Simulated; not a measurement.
HgSe:

```xyz
2
Lattice="-0.0274 3.0224 3.0868 3.0742 -0.0206 3.0801 3.0125 2.9539 0.0411" Properties=species:S:1:pos:R:3 pbc="T T T"
Hg    0.0000    0.0000    0.0000
Se    4.5444    4.4668    4.6560
```

The cell isn't the ideal one: cell strained at random at fixed volume.

Below is the output of the program for this cell. Logs are shortened: lines on timing, memory, paths and dates and some standing lists are left out, and cuts for length are marked.

```text
Warning: RAYON_NUM_THREADS=1 ignored (pool sized by the plan → 1); use --threads N
The last accepted step is kept in <dir> (removed where the run ends without a failure and the disk answers)
LAPW: plane waves up to 9.083 Å⁻¹, error target 1.0e-3 eV per atom; small_component_spin mean_spin; Se in spheres of 1.202 Å, 24 of its electrons in bands, Dirac shells []; Hg in spheres of 1.304 Å, 44 of its electrons in bands, Dirac shells [] (how accurate: hamiltonian.pseudopotentials.lapw.basis_error, Limitations)
Engine: dft, x86_64-unknown-linux-gnu
Pseudopotentials: kind: all_electron
Pseudopotential: Hg, LAPW, valence charge 44, lapw/all_electron/scalar/gaussian/Hg, Koelling and Harmon's equation, gaussian nucleus
Pseudopotential: Se, LAPW, valence charge 24, lapw/all_electron/scalar/gaussian/Se, Koelling and Harmon's equation, gaussian nucleus
Functional definition: revPBE
  parameter kappa = 1.245
  parameter beta = 0.06672455060314922
  exchange = pbe_x(kappa = kappa, mu = beta*pi^2/3)
  correlation = pbe_c(beta = beta)
Crystal: 2 atoms, lattice volume = 56.134 Å³
Basis set: ecut = 314.35953466801453 eV, 709 PW (Γ), FFT grids on a1−a3, a2−a3, a3, exchange–correlation at level 2
Bands: 42, of which v1, the nominal top of the filled ones, is band 34 counted from 1 (33 counted from 0)
Symmetry: 1 space group operations
Space group: P1 (ITA 1), of the structure as read, at distance tolerance 3.8e-5 Å
Magnetic group: BNS 1.1 (UNI 1), of the structure as read, at distance tolerance 3.8e-5 Å
k-points: 112 of 216 (time reversal used)
Non-local potential: Hg, projectors of the file, none
Non-local potential: Se, projectors of the file, none
Initial density: superposition of atomic densities (chi_scale 0.1, normalization cell)
Starting moments: Σ|m| = 0.5 μB on 1 of 2 sites
Initial wavefunctions: plane waves of lowest kinetic energy (no species holds an atomic orbital)
[... 36 lines left out ...]
preconditioner: auto → none  [insulator: Δε(μ)=0.755 eV  Ē_g=14.511 eV  σ=0.100 eV  W_gap=0.67  n_scr=14 (ndim 8)  ℏωp=21.0 eV  f_vac=0.337  D(μ)=0.08/eV (n_scr^D=0)  ε∞_Penn≈3.1]
SCF iter   2: F=—  HF=-599970.556438 eV  |F-HF|=—  |Δ(HF+E_count)|=   4.33e-6  Δρ=8.61e-5 (↑8.61e-5 ↓8.61e-5)  dr2=1.81e-5  dr2_m=1.69e-12  M=-0.000 μB ∫|m|=0.000 μB  β_m=0.49  ethr=8.27e-8  ⟨swp⟩=2.0  Hψ=26732  notcnv=0
iter 3 solved again at ethr=1.17e-9 eV; its pass at ethr=2.66e-8 eV (dr2=7.95e-7 eV) is discarded
SCF iter   3: F=—  HF=-599970.556441 eV  |F-HF|=—  |Δ(HF+E_count)|=   3.76e-6  Δρ=2.11e-5 (↑2.11e-5 ↓2.11e-5)  dr2=7.94e-7  dr2_m=3.52e-13  M=-0.000 μB ∫|m|=0.000 μB  β_m=0.57  ethr=1.17e-9  ⟨swp⟩=2.0  Hψ=45790  notcnv=0
SCF iter   4: F=-599970.556442 eV  HF=-599970.556442 eV  |F-HF|=1.04e-8  |Δ(HF+E_count)|=   7.15e-7  Δρ=3.26e-6 (↑3.26e-6 ↓3.26e-6)  dr2=2.43e-8  dr2_m=5.33e-14  M=-0.000 μB ∫|m|=0.000 μB  ethr=1.17e-9  ⟨swp⟩=3.0  Hψ=27297  notcnv=0
the starting moments were not kept: the SCF closed with an absolute magnetisation of 4.5e-7 μB, where they sum to 0.5 μB in size (1 site). That is at most 0.1 of that sum. Measured as dr2_m measures the in/out step, that magnetisation stands 1.0e-14 eV from none, at or under the dr2_threshold of 1.0e-7 eV: it is no larger than a step whose dr2_m would equal this threshold.
SCF 3 converged in 4 iterations: F = -599970.556442 eV  dr2 = 2.43e-8
relax step   3: F+E_penalty+E_count = -599970.55644206 eV  Δ(F+E_penalty+E_count) = -3.686e-4 eV  max|allowed force component| = 3.816e-4 eV/Å  Δτ_max = 0.0068 Å  (4 SCF iters, accepted)
SCF converged after 4 iterations
Magnetization: -0.0000 μB (34.0000 up, 34.0000 down)
Absolute magnetization: 0.0000 μB (∫|ρ↑−ρ↓|)
Spin contamination: 0.0000 ħ² per cell (⟨S²⟩ above its minimum at these occupations)
Per-site moments (μB) at R_I (Å): [(3.0005168127900106e-8, 1.3037116346998543), (-1.4216376342801595e-7, 1.2018033038302138)]
Free energy (F): -599970.556442 eV
Harris-Foulkes:  -599970.556442 eV  (|F-HF|=1.04e-8)
Internal energy: -599970.553266 eV  (E = F + TS)
E sigma→0 (E₀):  -599970.554854 eV
Entropy (-TS):   -0.003176 eV (-1.588 meV/atom)
Fermi energy:    10.692694 eV
--- Per-component energies (eV) ---
  E_band       = -6511.590490
  E_kinetic    = 678452.427241
  E_xc         = -12547.120188
  E_electrostatic = -1265875.860320  (all electrons and nuclei)
  E_smearing   = -0.003176  (= −TS)
  E_closure    = 0.000000  (closes the sum)
  E_atoms      = -599967.201613  (free atoms, spherical and without spin; not in F)
  Σ components = -599970.556442   (vs F -599970.556442, Δ=0.00e0)
  Basis errors (estimates in eV, not in F): energy 4.5e-4 per atom: plane waves 4.2e-4 (2.4e-4 summed), levels above the bands 3.5e-51, relativity 3.7e-8, radial functions 3.5e-5, core shells 1.8e-7; eigenvalues (radial functions only) 1.0e-6; not estimated: angular momenta, meshes, grids; target (lapw.basis_error) 1.0e-3; muffin-tin radii Se 1.202 Å, Hg 1.304 Å
--- Forces (eV/Å), atoms counted from 1 ---
  atom   1  Hg     0.00023684     0.00037735     0.00039037
  atom   2  Se    -0.00024892    -0.00038593    -0.00036746
  max |Σ_I F_I| component: 2.29e-5 eV/Å
--- Stress (GPa, compression-positive) ---
        6.125795       0.466095      -0.178245
        0.466095       6.277574      -0.246802
       -0.178245      -0.246802       6.113469
  P = ⅓ Tr σ = 6.1723 GPa (61.723 kbar)
--- Relaxed structure (3 steps of the walk, 3 accepted, 0 SCFs on fresh bases) ---
  F+E_penalty+E_count = -599970.55644206 eV   max|allowed force component| = 3.816e-4 eV/Å
  atoms:
    - { symbol: Hg, position: [0.004720624608786259, 0.003581782935967218, -0.008149567995347533] }
    - { symbol: Se, position: [0.7452793753912137, 0.7464182170640326, 0.758149567995348] }
```

Q: Write the input and the command behind it.

A: Relaxation of the atoms with revPBE, collinear spin, ferromagnetic start. The files as run (others can give the same):

input.yaml
```yaml
crystal:
  lattice:
    - [-0.027389, 3.022397, 3.086825]
    - [3.074182, -0.020625, 3.080062]
    - [3.012453, 2.953905, 0.041103]
  atoms:
    - { symbol: Hg, position_ang: [0.0, 0.0, 0.0], spin: 0.5 }
    - { symbol: Se, position_ang: [4.5444345, 4.46675775, 4.6559925] }
kpoints:
  mp_grid: { grid: [6, 6, 6] }
scf:
  occupations: { method: fermi_dirac, width: 0.1 }
hamiltonian:
  xc: revpbe
  pseudopotentials: { kind: all_electron, lapw: { basis_error: 0.001 } }
magnetization:
  spin_polarized: true
output:
  forces: true
  stress: true
relax:
  f_tol: 0.02
  max_steps: 60
```

Potentials or basis: all-electron LAPW, scalar-relativistic.
Launch:
```console
$ dft run input.yaml --threads 1 --pin off --max-ram 2560MiB --backend cpu --events-out ev --progress --plain --runs-dir out
```

Caveat: the starting moments weren't kept.

Timing: the revPBE relaxation behind this (2 atoms in its input) took 9.7 min on one thread of Intel Xeon Platinum 8175M (Skylake/Cascade Lake), with a peak memory of 0.96 GiB. The host was shared, so the time is rough. The program was a development build.
